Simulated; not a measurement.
The system is NbAl3.

```
Nb Al
1.0
    -1.91698    1.91698    4.29245
     1.91698   -1.91698    4.29245
     1.91698    1.91698   -4.29245
Nb Al
1 3
Direct
  0.00000 0.00000 0.00000
  0.25000 0.75000 0.50000
  0.75000 0.25000 0.50000
  0.50000 0.50000 0.00000
```

The cell comes from a database or a generator and needn't be the stable form of this composition.

* Program: an electronic-structure code
* Task: single point
* Functional: PBEsol
* Potentials or basis: all-electron LAPW, scalar-relativistic
* Cutoff: 207 eV (chosen from the basis error)
* Basis error allowed: 0.001 eV/atom
* k mesh: 10 × 10 × 10
* Occupations: fermi-dirac, width 0.05 eV
* Spin: no spin polarisation

On this cell: pressure -1.0 GPa; largest force under 0.003 eV/Å; band gap on the k mesh none (metal or under the smearing width).

The same run follows on a disturbed copy (atoms moved at random, drawn with an rms of 0.05 Å):

```
CELL_PARAMETERS angstrom
-1.91698 1.91698 4.29245
1.91698 -1.91698 4.29245
1.91698 1.91698 -4.29245
ATOMIC_POSITIONS crystal
Nb 0.01252 0.99349 0.00162
Al 0.26676 0.77860 0.54049
Al 0.74767 0.25350 0.50668
Al 0.52260 0.50509 0.01989
```

What does the disturbed cell give?

The energy (extrapolated to zero smearing) moves by +17.3 meV/atom; pressure -0.5 GPa; largest force 0.794 eV/Å; band gap on the k mesh none (metal or under the smearing width).

Forces in eV/Å, atoms in the order of the input:
```
Nb   0.703  0.171 -0.236
Al  -0.747 -0.270  0.026
Al   0.213  0.401  0.319
Al  -0.169 -0.302 -0.108
```

Stress tensor (GPa, compression positive):
```
-0.44  0.35  0.27
 0.35 -0.86 -0.20
 0.27 -0.20 -0.34
```

The runs don't all hold the same shells in valence.

Timing: of two timed runs behind this (PBEsol single point; inputs of 4 atoms), the shorter needed 31 s of wall time and the longer 4 min, on 2 threads of Intel Xeon Platinum 8259CL (Skylake/Cascade Lake). Launch command: `dft run input.yaml --threads 2 --pin off --max-ram 8192MiB --backend cpu --events-out ev --progress --plain --runs-dir out`. The hosts were shared, so the times are rough. The program was a development build.
